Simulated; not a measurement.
# NbRh (P4/mmm), a sublattice moved along a line

Theory: DFT r2SCAN, scalar-relativistic, plane waves, PAW. Cutoff 500 eV, Γ-centred 16×16×12 k-points, Gaussian smearing of 0.15 eV. No spin polarisation. Energies are free energies at this smearing, counted from the undisturbed cell; pressure is positive in compression.

The undisturbed cell (as given, not relaxed at this level; it stands at 4.0 GPa, and it needn't be the usual structure):

```yaml
crystal:
  lattice:
    - [2.84200, 0.00000, 0.00000]
    - [0.00000, 2.84200, 0.00000]
    - [0.00000, 0.00000, 3.80900]
  atoms:
    - { symbol: Nb, position: [0.00000, 0.00000, 0.00000] }
    - { symbol: Rh, position: [0.50000, 0.50000, 0.50000] }
```

Every Rh atom is moved by x along the Cartesian unit vector (1.000, 0.000, 0.000); the cell and all other atoms stay fixed. The cell is metallic on the mesh throughout.

```json
{"x (Å)": "-0.1000", "ΔE (meV/cell)": "22.6"}
{"x (Å)": "-0.0500", "ΔE (meV/cell)": "5.6"}
{"x (Å)": "0.0000", "ΔE (meV/cell)": "0.0"}
{"x (Å)": "0.0250", "ΔE (meV/cell)": "1.4"}
{"x (Å)": "0.0750", "ΔE (meV/cell)": "12.7"}
{"x (Å)": "0.0875", "ΔE (meV/cell)": "17.3"}
```

By symmetry 0.1000 repeats -0.1000, -0.0750 repeats 0.0750, 0.0500 repeats -0.0500, -0.0250 repeats 0.0250 in energy, with the opposite slope along the path.

Cost: 7 of the runs behind this (r2SCAN single point; inputs of 2 atoms) took 33 s to 1.7 min of wall time each (median 93 s), on one thread of Arm Neoverse V1. Launch command: `dft run input.yaml --threads 1 --pin off --max-ram 2560MiB --backend cpu --events-out ev --progress --plain --runs-dir out`. The hosts were shared with other jobs. The program was a development build.
